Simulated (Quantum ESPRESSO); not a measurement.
SiC (Moissanite 3C): phonons with BLYP

**The experiment to reproduce.**

“Infrared properties of SiC particles”, 1999, arxiv:astro-ph/9903031 quotes, for a bulk crystal of SiC: high-frequency dielectric constant 6.49.

SiC (Moissanite 3C):

```
Si C
1.0
     0.00000    2.17900    2.17900
     2.17900    0.00000    2.17900
     2.17900    2.17900    0.00000
Si C
1 1
Direct
  0.00000 0.00000 0.00000
  0.75000 0.75000 0.75000
```

```json
{
  "Program": "Quantum ESPRESSO 7.5",
  "Task": "phonons",
  "Functional": "BLYP",
  "Potentials or basis": "GBRV 1.5 PBE",
  "Cutoff": "612 eV",
  "Density cutoff": "4898 eV",
  "k mesh": "6 × 6 × 6, shifted",
  "Occupations": "fermi-dirac, width 0.05 eV",
  "Spin": "no spin polarisation",
  "Mixing beta": "0.5",
  "Most SCF iterations": "120",
  "SCF threshold": "4e-10 Ry"
}
```

```
Relaxed volume                                          : 10.78 Å³/atom
Relaxed cell                                            : a = 3.124 Å, b = 3.124 Å, c = 3.124 Å, α = 60.00°, β = 60.00°, γ = 60.00°
Space group after relaxing (to 0.05 Å)                  : F-43m (No. 216)
Pressure after relaxing                                 : 0.0 GPa
Electronic dielectric tensor (diagonal)                 : 6.80
Born charges (mean of the diagonal)                     : Si +2.67; C -2.67 e
Highest phonon frequency at Γ, LO-TO splitting left out : 756 cm⁻¹
Static dielectric tensor (diagonal)                     : 10.19
```

The path:
| step | energy change (eV) | largest force (eV/Å) | pressure (GPa) | volume (Å³) |
| --- | --- | --- | --- | --- |
| 1 | 0.0000 | 0.0000 | 8.82 | 20.69 |
| 2 | -0.0231 | 0.0000 | -0.63 | 21.64 |
| 3 | -0.0233 | 0.0000 | -0.04 | 21.57 |
| 4 | -0.0233 | 0.0000 | 0.00 | 21.57 |

Final structure:
```
Si C
1.0
     0.00000    2.20928    2.20928
     2.20928    0.00000    2.20928
     2.20928    2.20928    0.00000
Si C
1 1
Direct
  0.00000 0.00000 0.00000
  0.75000 0.75000 0.75000
```

Levels at points of the mesh, in eV from the valence-band top:
```tsv
k point	band 1	band 2	band 3	band 4	band 5	band 6	band 7	band 8	band 9
(0.08, 0.08, 0.08)	-14.74	-0.61	0.00	0.00	6.27	7.35	7.40	7.40	13.84
```

Phonon frequencies in cm⁻¹ (negative: imaginary):
| q point | frequencies |
| --- | --- |
| (0.000, 0.000, 0.000) | 32 32 32 756 756 756 |

Electronic dielectric tensor:
```
6.80 0.00 0.00
0.00 6.80 0.00
0.00 0.00 6.80
```

Born effective charge tensors (e):
atom 1, Si
```
2.67 0.00 0.00
0.00 2.67 0.00
0.00 0.00 2.67
```
atom 2, C
```
-2.67  0.00  0.00
 0.00 -2.67  0.00
 0.00  0.00 -2.67
```

Optical modes at Γ, degenerate ones joined, polar ones without the macroscopic field:
```csv
cm⁻¹,components,symmetry,active in,"IR intensity, summed ((D/Å)²/amu)"
756,3,T2,IR and Raman,58.82
```

Zone-centre frequencies without and with the macroscopic field along z (cm⁻¹):
```
                optical modes in rising order
       without                    756 756 756
with the field                    756 756 926
```

Static dielectric tensor, electrons and zone-centre modes:
```
10.19  0.00  0.00
 0.00 10.19  0.00
 0.00  0.00 10.19
```

Run time: 59 s on 1 thread of Arm Neoverse V2, on a shared host, peak memory 0.1 GiB.

Measured high-frequency dielectric constant of SiC: 6.49 (quoted in “Infrared properties of SiC particles”, 1999, arxiv:astro-ph/9903031). This calculation gives 6.80 (+4.8 %).

Caveat: the potentials were made for another functional, which shifts forces and pressure; before the sum rule the acoustic modes lie tens of cm⁻¹ from zero, a sign that the density grid also shifts the optical modes.
